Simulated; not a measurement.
Input and command of a calculation (plane waves; scalar-relativistic PAW potentials unless the input names others):

```yaml
crystal:
  lattice:
    - [1.4960775535, 0.8637607783, 5.5409161717]
    - [-1.4960775535, 0.8637607783, 5.5409161717]
    - [0.0, -1.7275215566, 5.5409161717]
  atoms:
    - { symbol: Na, position: [0.0, 0.0, 0.0] }
    - { symbol: Ti, position: [0.5, 0.5, 0.5] }
    - { symbol: O, position: [0.7637969045, 0.7637969045, 0.7637969045] }
    - { symbol: O, position: [0.2362030955, 0.2362030955, 0.2362030955] }
basis:
  ecutwfc: 420
kpoints:
  mp_grid: { grid: [18, 18, 18] }
hamiltonian:
  xc: pbesol
scf:
  occupations: { method: gaussian, width: 0.1 }
  convergence: { dr2_threshold: 1.0e-06 }
output:
  forces: true
  eigenvalues: true
  stress: true
```

```bash
dft run input.yaml --threads 1 --pin off --max-ram 2560MiB --backend cpu --events-out ev --progress --plain --runs-dir out
```

Abridged log:
```
Warning: scf.convergence.dr2_threshold = 1e-6 eV is looser than this run's default, which is 1e-7 eV or tighter. The error in the forces grows as the threshold's square root, so leave the key out unless less accurate forces are enough
Warning: output.stress: scf.convergence.dr2_threshold = 1e-6 eV is looser than the 4e-10 eV advised for a printed stress (1e-10 eV for each atom of the cell: 4). ...
Basis set: ecut = 420 eV, 799 PW (Γ), FFT grids on a1−a3, a2−a3, a3, exchange–correlation on 40×40×80 points (8 copies of the dense FFT grid, shifted against one another)
Bands: 21, of which v1, the nominal top of the filled ones, is band 17 counted from 1 (16 counted from 0)
Symmetry: 12 space group operations
k-points: 580 of 5832
SCF iter   1: F=—  HF=-5076.459986 eV  |F-HF|=—  |Δ(HF+E_count)|=         —  Δρ=1.62e-2  dr2=9.09e-2  ethr=1.77e-3  ⟨swp⟩=4.6  Hψ=48449  notcnv=0
SCF iter   2: F=—  HF=-5076.448876 eV  |F-HF|=—  |Δ(HF+E_count)|=   1.11e-2  Δρ=1.30e-2  dr2=4.53e-2  ethr=2.75e-4  ⟨swp⟩=2.0  Hψ=24332  notcnv=0  defer=28
SCF iter   3: F=—  HF=-5076.435742 eV  |F-HF|=—  |Δ(HF+E_count)|=   1.31e-2  Δρ=7.62e-4  dr2=2.46e-4  ethr=1.37e-4  ⟨swp⟩=2.0  Hψ=19664  notcnv=0  defer=28
SCF iter   4: F=—  HF=-5076.435714 eV  |F-HF|=—  |Δ(HF+E_count)|=   2.79e-5  Δρ=1.82e-4  dr2=8.85e-6  ethr=7.47e-7  ⟨swp⟩=2.0  Hψ=16515  notcnv=0  defer=28
SCF iter   5: F=-5076.435713 eV  HF=-5076.435713 eV  |F-HF|=2.11e-7  |Δ(HF+E_count)|=   1.50e-6  Δρ=3.74e-5  dr2=3.94e-7  ethr=2.68e-8  ⟨swp⟩=2.0  Hψ=20156  notcnv=0  defer=28
SCF iter   6: F=-5076.435713 eV  HF=-5076.435713 eV  |F-HF|=2.88e-8  |Δ(HF+E_count)|=   3.76e-7  Δρ=1.16e-5  dr2=3.21e-8  ethr=1.19e-9  ⟨swp⟩=2.2  Hψ=42955  notcnv=0
the search or the solves at the SCF's close seem to have found levels that the self-consistency loop had missed (the run counts 3). By its estimate they hold under 1e-12 electrons; where the run keeps them, the occupations were computed again with them
SCF 1 converged in 6 iterations: F = -5076.435713 eV  dr2 = 3.21e-8
SCF converged after 6 iterations
Free energy (F): -5076.435713 eV
Harris-Foulkes:  -5076.435713 eV  (|F-HF|=2.88e-8)
Internal energy: -5076.425398 eV  (E = F + TS)
E sigma→0 (E₀):  -5076.430556 eV
Entropy (-TS):   -0.010315 eV (-2.579 meV/atom)
Fermi energy:    11.474556 eV
--- Forces (eV/Å), atoms counted from 1 ---
  atom   1  Na     0.00000000     0.00000000     0.00000000
  atom   2  Ti     0.00000000     0.00000000     0.00000000
  atom   3  O      0.00000000     0.00000000     0.23637222
  atom   4  O      0.00000000     0.00000000    -0.23637222
--- Stress (GPa, compression-positive) ---
       -5.904765       0.000000       0.000000
        0.000000      -5.904765       0.000000
        0.000000       0.000000      -5.058150
  P = ⅓ Tr σ = -5.6226 GPa (-56.226 kbar)
```

Apart from outputs and empty bands, the input differs from a reference run on usual settings in scf.convergence.dr2_threshold: not typed → 1e-06. The reference, at the same geometry (not necessarily relaxed), gave pressure -5.62 GPa, largest force 0.236 eV/Å, no gap on the mesh. This run converged in 6 SCF iterations (reference: 6) with an energy at zero smearing within 0.01 meV/atom of the reference's, pressure -5.62 GPa, largest force 0.236 eV/Å, no gap on the mesh.

Time: 23 s on 1 thread of Arm Neoverse V2, with other jobs on the host, peak memory 0.66 GiB.